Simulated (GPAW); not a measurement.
# ZnO (zincite) (P6_3mc) in GPAW: notebook

One crystal, ZnO (zincite), is run at these levels: BLYP, PBEsol+D4; tasks: relaxation of cell and atoms.

Program: GPAW 26.7.0. These are calculated values, not measurements. Logs are shortened: lines on timing, memory, paths and dates and some standing lists are left out, and cuts for length are marked. The log counts tension as positive stress, the text compression.

### Step 1. The crystal as given

The structure is hexagonal, space group P6_3mc (No. 186). Conventional cell: a = 3.249 Å, b = 3.249 Å, c = 5.206 Å, α = 90.00°, β = 90.00°, γ = 120.00°. Around Zn (site symmetry 3m) lie 4 O at 1.97 to 1.98 Å. Around O (site symmetry 3m) lie 4 Zn at 1.97 to 1.98 Å.

### Step 2. Relaxation of cell and atoms, BLYP

run.py reads:

```python
from ase.filters import FrechetCellFilter
from ase.io import read, write
from ase.optimize import BFGS
from gpaw import GPAW, PW, setup_paths

setup_paths.insert(0, '.')

atoms = read('ZnO.cif')

calc = GPAW(mode=PW(800),
            xc='BLYP',
            kpts={'size': (6, 6, 3), 'gamma': True},
            occupations={'name': 'fermi-dirac', 'width': 0.05},
            nbands=31,
            convergence={'density': 1e-06, 'energy': 1e-06, 'eigenstates': 1e-10},
            eigensolver='davidson',
            maxiter=150,
            txt='gpaw.txt')
atoms.calc = calc
opt = BFGS(FrechetCellFilter(atoms), trajectory='relax.traj', logfile='-')
done = opt.run(fmax=0.05, steps=60)
calc.write('gs.gpw')
write('result.traj', atoms)
print('Converged:', done)
print('Cell:', atoms.cell.cellpar().round(4))
print('Volume:', round(atoms.get_volume(), 4))
print(atoms.get_scaled_positions().round(5))
```

ZnO.cif reads:

```cif
data_ZnO
_cell_length_a 3.24930800
_cell_length_b 3.24930800
_cell_length_c 5.20570900
_cell_angle_alpha 90.00000000
_cell_angle_beta 90.00000000
_cell_angle_gamma 120.00000000
_space_group_name_H-M_alt 'P1'
_space_group_name_Hall 'P 1'
_space_group_IT_number 1
loop_
_space_group_symop_operation_xyz
'x,y,z'
loop_
_atom_site_label
_atom_site_type_symbol
_atom_site_symmetry_multiplicity
_atom_site_Wyckoff_symbol
_atom_site_fract_x
_atom_site_fract_y
_atom_site_fract_z
_atom_site_occupancy
Zn1 Zn 1 a 0.6666666667 0.3333333333 0.0000000000 1
Zn2 Zn 1 a 0.3333333333 0.6666666667 0.5000000000 1
O1 O 1 a 0.3333333333 0.6666666667 0.8790100000 1
O2 O 1 a 0.6666666667 0.3333333333 0.3790100000 1
```

Potentials or basis: PAW data sets generated in the run's folder for this functional, pw.

The run is started by

```sh
> gpaw-setup -f BLYP O Zn
> OMP_NUM_THREADS=1 python run.py
```

gpaw.txt:

```text
__  _  _
 | _ |_)|_||  |
 |__||  | ||/\| - 26.7.0

Input parameters:
  mode=PW(ecut=800.0),
  convergence={'density': 1e-06, 'energy': 1e-06, 'eigenstates': 1e-10},
  eigensolver=Davidson(niter=2),
  kpts=MonkhorstPack(size=(6, 6, 3), gamma=True),
  maxiter=150,
  nbands=31,
  occupations=Occupations(name='fermi-dirac', width=0.05),
  xc=XC(name='BLYP')

Diagonalizing LCAO Hamiltonian
Converting LCAO to pw mode

        O

        Zn

           O

           Zn

Atoms  # Å, Bohr magnetons
|   | symbol |         x |        y |        z |    initial magnetic moments |
|---|--------|-----------|----------|----------|-----------------------------|
| 0 |     Zn |  1.624654 | 0.937994 | 0.000000 | ( 0.0000,  0.0000,  0.0000) |
| 1 |     Zn | -0.000000 | 1.875989 | 2.602854 | ( 0.0000,  0.0000,  0.0000) |
| 2 |      O | -0.000000 | 1.875989 | 4.575870 | ( 0.0000,  0.0000,  0.0000) |
| 3 |      O |  1.624654 | 0.937994 | 1.973016 | ( 0.0000,  0.0000,  0.0000) |

Unit cell  # Å
| periodic |         x |        y |        z |  lengths |     angles |
|----------|-----------|----------|----------|----------|------------|
|      yes |  3.249308 | 0.000000 | 0.000000 | 3.249308 |  90.000000 |
|      yes | -1.624654 | 2.813983 | 0.000000 | 3.249308 |  90.000000 |
|      yes |  0.000000 | 0.000000 | 5.205709 | 5.205709 | 120.000000 |

Number of symmetries: 6
Symmetry operations  # r_c * U_cc + t_c -> r_c
|   | kind |            matrix            |
|---|------|------------------------------|
| 0 |  σ   |  1, 1, 0,  0,-1, 0,  0, 0, 1 |
| 1 |  E   |  1, 0, 0,  0, 1, 0,  0, 0, 1 |
| 2 |  C3  |  0, 1, 0, -1,-1, 0,  0, 0, 1 |
| 3 |  σ   |  0,-1, 0, -1, 0, 0,  0, 0, 1 |
| 4 |  σ   | -1, 0, 0,  1, 1, 0,  0, 0, 1 |
| 5 |  C3  | -1,-1, 0,  1, 0, 0,  0, 0, 1 |

BZ-sampling:
  Number of BZ points: 108
  Number of IBZ points: 17

  Monkhorst-Pack size: [6, 6, 3]
  Monkhorst-Pack shift: [0.08333333333333333, 0.08333333333333333, 0.0]

K-points  # in reciprocal-cell coordinates
|     |                                coordinates |     weight |
|-----|--------------------------------------------|------------|
|   0 | (  0.00000000,   0.00000000,   0.00000000) | 0.00925926 |
|   1 | (  0.00000000,   0.00000000,   0.33333333) | 0.01851852 |
|   2 | (  0.16666667,   0.00000000,  -0.33333333) | 0.05555556 |
|   3 | (  0.16666667,   0.00000000,   0.00000000) | 0.05555556 |
|   4 | (  0.16666667,   0.00000000,   0.33333333) | 0.05555556 |
|   5 | (  0.33333333,  -0.16666667,   0.00000000) | 0.05555556 |
|   6 | (  0.33333333,  -0.16666667,   0.33333333) | 0.11111111 |
|   7 | (  0.33333333,   0.00000000,  -0.33333333) | 0.05555556 |
|   8 | (  0.33333333,   0.00000000,   0.00000000) | 0.05555556 |
|   9 | (  0.33333333,   0.00000000,   0.33333333) | 0.05555556 |
| ... |                                            |            |
|  16 | (  0.50000000,   0.50000000,   0.33333333) | 0.05555556 |

Plane wave coefficients: 2461
Cutoff: 800.0 eV

Spin-components: 1 (collinear spins)
Bands:           31
Projectors:      22
Spin-degeneracy: 2
Datatype:        complex128

Parallelization:
  kpt:    1
  domain: 1
  band:   1

Density:
  Valence electrons: 36.0
  Components: 1
  Grid points: [24 24 35]
  Charge: 0.0  # |e|

Potential:
  Grid points: [24 24 35]

species:
  Zn:
    name:    Zinc
    Z:       30.0
    valence: 12
    core:    18
    charge:  0.0  # [|e|]
    compensation charges:
      type: gauss
      rc: 0.37  # [Å]
      lmax: 2
    cutoffs:
      filter: 2.14  # [Å]
      core: 2.28  # [Å]
    projectors
    | kind |    occ | energy [eV] | rcut [Å] |
    |------|--------|-------------|----------|
    |   4s |  2.000 |      -5.960 |    1.286 |
    |   4p |  0.000 |      -1.110 |    1.270 |
    |   3d | 10.000 |     -10.055 |    1.180 |
    |    s |        |      21.251 |    1.286 |
[... 9 lines left out ...]
    core:    2
    charge:  0.0  # [|e|]
    compensation charges:
      type: gauss
      rc: 0.21  # [Å]
      lmax: 2
    cutoffs:
      filter: 1.17  # [Å]
      core: 0.83  # [Å]
    projectors
    | kind |    occ | energy [eV] | rcut [Å] |
    |------|--------|-------------|----------|
    |   2s |  2.000 |     -23.831 |    0.688 |
    |   2p |  4.000 |      -9.023 |    0.598 |
    |    s |        |       3.380 |    0.688 |
    |    p |        |      18.189 |    0.598 |
    |    d |        |       0.000 |    0.619 |

    Using partial waves for O as LCAO basis

Reference energy: -101829.030228  # eV

eigensolver:
  Davidson
  Converge bands: occupied
  niter=2

density mixing:
  MSR1-Mixer
  Pratt-step length: 0.05
  Maximum mixing coefficient: 0.75
  Old densities: 10
  SVD Regularization: 0.005
  Good broyden scale: 1.0
  Trust region scale: 1.0
  Backstep threshold: 4.0
  History deletion threshold: 6.0
  Fourier metric: weight=20.0, sigma=0.015

occupation numbers:
  Fermi-Dirac:
    width: 0.0500  # eV

poisson solver:
  ecut: 6400.0  # eV

xc functional:
  name: BLYP with 2 nearest neighbor stencil

convergence criteria:
- Maximum integral of absolute [dens]ity change: 1e-06 electrons / valence electron
- Maximum [total energy] change in last 3 cyles: 1e-06 eV / valence electron
- Maximum integral of absolute [eigenst]ate change: 1e-10 eV^2 / valence electron
maximum number of iterations: 150

SCF iterations
|iter     | |      energy | eigst |  dens |
|---------|-|-------------|-------|-------|
|iter:   1| |  -20.637707 | +0.13 |       |
|iter:   2| |  -19.612425 | -0.68 | -0.95 |
|iter:   3| |  -17.019369 | -0.32 | -1.01 |
|iter:   4| |  -17.028858 | -1.90 | -1.62 |
|iter:   5| |  -17.024443 | -2.93 | -1.83 |
|iter:   6| |  -17.021257 | -3.79 | -2.60 |
|iter:   7| |  -17.021282 | -5.06 | -3.32 |
|iter:   8| |  -17.021284c| -5.69 | -3.66 |
|iter:   9| |  -17.021282c| -6.23 | -4.09 |
|iter:  10| |  -17.021282c| -7.32 | -4.76 |
|iter:  11| |  -17.021282c| -8.11 | -5.12 |
|iter:  12| |  -17.021282c| -9.22 | -5.79 |
|iter:  13| |  -17.021282c|-10.46c| -6.27c|

Converged in 13 steps
Energy contributions relative to reference atoms: (reference = -101829.030228)

Energy contributions:
  Kinetic:          54.866858
  Coulomb:         -47.926970
  Zero:              0.284214
  External:          0.000000
  Xc:              -24.245382
  Entropy:          -0.000003
  Spinorbit:         0.000000
  ----------------------------
  Free energy:     -17.021283
  Extrapolated:    -17.021282

dipole moment: (-0.000003, 0.000003, -8.325767)  # |e|*Ang

Fermi level: 4.729
Eigenvalues  # (at kpt = [0.000, 0.000, 0.000])
| band index |      eig [eV] | occ [0-2] |
|------------|---------------|-----------|
|          0 |       -13.744 |     2.000 |
|        ... |               |           |
|         10 |        -0.083 |     2.000 |
|         11 |        -0.083 |     2.000 |
|         12 |         0.182 |     2.000 |
|         13 |         3.425 |     2.000 |
|         14 |         3.425 |     2.000 |
|         15 |         4.163 |     2.000 |
[... 8 lines left out ...]
|         24 |        18.375 |     0.000 |
|         25 |        18.375 |     0.000 |
|        ... |               |           |
|         30 |        24.363 |     0.000 |

Gap: 0.942 eV
Transition (v -> c):
  (s=0, k=0, n=17, [0.00, 0.00, 0.00]) -> (s=0, k=0, n=18, [0.00, 0.00, 0.00])
No difference between direct/indirect transitions

Stress tensor  # eV/Ang^3
|         x |         y |         z |
|-----------|-----------|-----------|
| -0.041610 |  0.000000 |  0.000000 |
|  0.000000 | -0.041610 |  0.000000 |
|  0.000000 |  0.000000 | -0.054217 |

Forces  # eV/Ang
|        x |        y |        z |
|----------|----------|----------|
| -0.00000 |  0.00000 | -0.06350 |  # Zn   0
|  0.00000 |  0.00000 | -0.06322 |  # Zn   1
| -0.00000 |  0.00000 |  0.06391 |  # O    2
|  0.00000 | -0.00000 |  0.06284 |  # O    3
[... 379 lines left out ...]
eigensolver:
  Davidson
  Converge bands: occupied
  niter=2

density mixing:
  MSR1-Mixer
  Pratt-step length: 0.05
  Maximum mixing coefficient: 0.75
  Old densities: 10
  SVD Regularization: 0.005
  Good broyden scale: 1.0
  Trust region scale: 1.0
  Backstep threshold: 4.0
  History deletion threshold: 6.0
  Fourier metric: weight=20.0, sigma=0.015

occupation numbers:
  Fermi-Dirac:
    width: 0.0500  # eV

poisson solver:
  ecut: 6400.0  # eV

xc functional:
  name: BLYP with 2 nearest neighbor stencil

convergence criteria:
- Maximum integral of absolute [dens]ity change: 1e-06 electrons / valence electron
- Maximum [total energy] change in last 3 cyles: 1e-06 eV / valence electron
- Maximum integral of absolute [eigenst]ate change: 1e-10 eV^2 / valence electron
maximum number of iterations: 150

SCF iterations
|iter     | |      energy | eigst |  dens |
|---------|-|-------------|-------|-------|
|iter:   1| |  -17.319032 |       |       |
|iter:   2| |  -17.254442 | -2.35 | -1.58 |
|iter:   3| |  -17.092387 | -2.14 | -1.63 |
|iter:   4| |  -17.080584 | -2.95 | -2.27 |
|iter:   5| |  -17.080434 | -3.90 | -2.66 |
|iter:   6| |  -17.080739 | -3.86 | -2.86 |
|iter:   7| |  -17.080776 | -5.34 | -3.62 |
|iter:   8| |  -17.080775 | -6.69 | -4.18 |
|iter:   9| |  -17.080775c| -7.71 | -4.61 |
|iter:  10| |  -17.080775c| -8.15 | -4.85 |
|iter:  11| |  -17.080775c| -9.14 | -5.54 |
|iter:  12| |  -17.080775c| -9.87 | -6.07c|
|iter:  13| |  -17.080775c|-11.39c| -6.72c|

Converged in 13 steps
Energy contributions relative to reference atoms: (reference = -101829.030228)

Energy contributions:
  Kinetic:          47.342247
  Coulomb:         -41.924437
  Zero:              0.302626
  External:          0.000000
  Xc:              -22.801208
  Entropy:          -0.000006
  Spinorbit:         0.000000
  ----------------------------
  Free energy:     -17.080778
  Extrapolated:    -17.080775

dipole moment: (-0.000003, 0.000002, 11.179082)  # |e|*Ang

Fermi level: 4.118
Eigenvalues  # (at kpt = [0.000, 0.000, 0.000])
| band index |      eig [eV] | occ [0-2] |
|------------|---------------|-----------|
|          0 |       -13.932 |     2.000 |
|        ... |               |           |
|         10 |        -0.603 |     2.000 |
|         11 |        -0.603 |     2.000 |
|         12 |        -0.329 |     2.000 |
|         13 |         2.946 |     2.000 |
|         14 |         2.946 |     2.000 |
|         15 |         3.590 |     2.000 |
[... 8 lines left out ...]
|         24 |        17.482 |     0.000 |
|         25 |        17.482 |     0.000 |
|        ... |               |           |
|         30 |        23.431 |     0.000 |

Gap: 0.850 eV
Transition (v -> c):
  (s=0, k=0, n=17, [0.00, 0.00, 0.00]) -> (s=0, k=0, n=18, [0.00, 0.00, 0.00])
No difference between direct/indirect transitions

Stress tensor  # eV/Ang^3
|         x |         y |         z |
|-----------|-----------|-----------|
| -0.002976 |  0.000000 |  0.000000 |
|  0.000000 | -0.002976 | -0.000000 |
|  0.000000 | -0.000000 | -0.004020 |

Forces  # eV/Ang
|        x |        y |        z |
|----------|----------|----------|
|  0.00000 |  0.00000 |  0.04491 |  # Zn   0
| -0.00000 | -0.00000 |  0.04498 |  # Zn   1
|  0.00000 |  0.00000 | -0.04518 |  # O    2
|  0.00000 | -0.00000 | -0.04479 |  # O    3

Interpolating wave functions to new cell

        O

        Zn

           O
[... 189 lines left out ...]
dipole moment: (-0.000003, 0.000002, 11.187637)  # |e|*Ang

Fermi level: 4.075
Eigenvalues  # (at kpt = [0.000, 0.000, 0.000])
| band index |      eig [eV] | occ [0-2] |
|------------|---------------|-----------|
|          0 |       -13.946 |     2.000 |
|        ... |               |           |
|         10 |        -0.641 |     2.000 |
|         11 |        -0.641 |     2.000 |
|         12 |        -0.367 |     2.000 |
|         13 |         2.909 |     2.000 |
|         14 |         2.909 |     2.000 |
|         15 |         3.551 |     2.000 |
[... 8 lines left out ...]
|         24 |        17.419 |     0.000 |
|         25 |        17.419 |     0.000 |
|        ... |               |           |
|         30 |        23.369 |     0.000 |

Gap: 0.844 eV
Transition (v -> c):
  (s=0, k=0, n=17, [0.00, 0.00, 0.00]) -> (s=0, k=0, n=18, [0.00, 0.00, 0.00])
No difference between direct/indirect transitions

Stress tensor  # eV/Ang^3
|         x |         y |         z |
|-----------|-----------|-----------|
| -0.000227 |  0.000000 |  0.000000 |
|  0.000000 | -0.000227 |  0.000000 |
|  0.000000 |  0.000000 | -0.001222 |

Forces  # eV/Ang
|        x |        y |        z |
|----------|----------|----------|
|  0.00000 |  0.00000 |  0.04320 |  # Zn   0
| -0.00000 | -0.00000 |  0.04323 |  # Zn   1
|  0.00000 | -0.00000 | -0.04347 |  # O    2
| -0.00000 | -0.00000 | -0.04315 |  # O    3

# Writing to gs.gpw (mode='')
```

Wall time 2.7 min (1 thread of Intel Xeon Platinum 8175M at 2.50GHz (Skylake/Cascade Lake), shared host); peak memory 0.23 GiB.

Results:

```yaml
Free_energy: -17.0813 eV
Relaxed_volume: 12.54 Å³/atom
Relaxed_cell: a = 3.302 Å, b = 3.302 Å, c = 5.315 Å, α = 90.00°, β = 90.00°, γ = 120.00°
Space_group_after_relaxing_to_0.05_Å: P6_3mc (No. 186)
Energy_gained_by_relaxing: 15.0 meV/atom
Ionic_steps: 4
Pressure_after_relaxing: 0.1 GPa
Largest_force_after_relaxing: 0.043 eV/Å
Band_gap_on_the_k_mesh: 0.84 eV, direct
```

Forces in eV/Å, atoms in the order of the input:
```
Zn   0.000  0.000  0.043
Zn   0.000  0.000  0.043
O    0.000  0.000 -0.043
O    0.000  0.000 -0.043
```

The path:
```
step  energy change (eV)  largest force (eV/Å)  pressure (GPa)  volume (Å³)
   1              0.0000                0.0639            7.34        47.60
   2             -0.0126                0.0454            6.45        47.88
   3             -0.0595                0.0452            0.53        50.00
   4             -0.0601                0.0435            0.09        50.18
```

Final structure:
```
Zn O
1.0
     3.30178    0.00000    0.00000
    -1.65089    2.85942    0.00000
     0.00000    0.00000    5.31458
Zn O
2 2
Cartesian
  1.6509 0.9531 -0.0061
  0.0000 1.9063 2.6512
  0.0000 1.9063 4.6778
  1.6509 0.9531 2.0203
```

Caveat: the k mesh is coarse; the real-space grid changes only in steps as the cell moves. BLYP gives volumes clearly too large for solids.

(Continued in part 2 of 2.)
